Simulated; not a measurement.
# BiTe3: band structure with r2SCAN

Crystal: BiTe3.

```
Bi Te
1.0
     2.15840    1.24615    8.29153
    -2.15840    1.24615    8.29153
     0.00000   -2.49230    8.29153
Bi Te
1 3
Cartesian
  0.0000 0.0000 15.1097
  0.0000 0.0000 4.8461
  0.0000 0.0000 0.5652
  0.0000 0.0000 19.3157
```

The cell comes from a database or a generator and needn't be the stable form of this composition.

```yaml
Program: an electronic-structure code
Task: band structure
Functional: r2SCAN
Potentials_or_basis: built-in PAW
Cutoff: "500 eV (not typed: the program's choice for these potentials)"
k_mesh: 7 × 7 × 7
Occupations: fermi-dirac, width 0.05 eV
Spin: no spin polarisation
Path: "[[\"G\", \"L\", \"B1\"], [\"B\", \"Z\", \"G\", \"X\"], [\"Q\", \"F\", \"P1\", \"Z\"], [\"L\", \"P\"]]"
Points_for_each_segment_of_the_path: 14
```

The pressure is -0.7 GPa and the largest force is 0.207 eV/Å. The band gap on the k mesh is none (metal or under the smearing width).

Forces in eV/Å, atoms in the order of the input:
```
Bi   0.000  0.000 -0.062
Te   0.000  0.000  0.207
Te   0.000  0.000 -0.140
Te   0.000  0.000 -0.005
```

Stress tensor (GPa, compression positive):
```
-0.60  0.00  0.00
 0.00 -0.60  0.00
 0.00  0.00 -0.87
```

Levels at the corners of the path, in eV from the Fermi level:
| point | band 30 | band 31 | band 32 | band 33 | band 34 | band 35 |
| --- | --- | --- | --- | --- | --- | --- |
| Γ | -0.88 | -0.51 | -0.51 | -0.29 | 1.58 | 1.58 |
| L | -2.12 | -0.85 | -0.68 | 0.54 | 1.87 | 2.59 |
| B1 | -2.69 | -0.71 | -0.23 | 1.14 | 2.44 | 3.20 |
| B | -2.69 | -0.71 | -0.23 | 1.14 | 2.44 | 3.20 |
| Z | -1.73 | 0.00 | 0.00 | 1.18 | 1.45 | 1.45 |
| Γ | -0.88 | -0.51 | -0.51 | -0.29 | 1.58 | 1.58 |
| X | -1.91 | -1.46 | 0.40 | 0.71 | 2.64 | 2.94 |
| Q | -1.91 | -1.46 | 0.40 | 0.71 | 2.64 | 2.94 |
| F | -1.70 | -1.11 | 0.03 | 0.33 | 2.43 | 2.93 |
| P1 | -2.13 | -0.59 | -0.52 | 0.63 | 2.13 | 2.82 |
| Z | -1.73 | 0.00 | 0.00 | 1.18 | 1.45 | 1.45 |
| L | -2.12 | -0.85 | -0.68 | 0.54 | 1.87 | 2.59 |
| P | -2.13 | -0.59 | -0.52 | 0.63 | 2.13 | 2.82 |

Wall time 61 s on 2 threads of Arm Neoverse V2, on a shared host, peak memory 0.87 GiB.

Caveat: spin-orbit coupling is left out, which moves the levels of the heavy elements; the PAW data sets come from PBE, with cores solved anew for the run's functional, which leaves a small shift of forces and pressure.
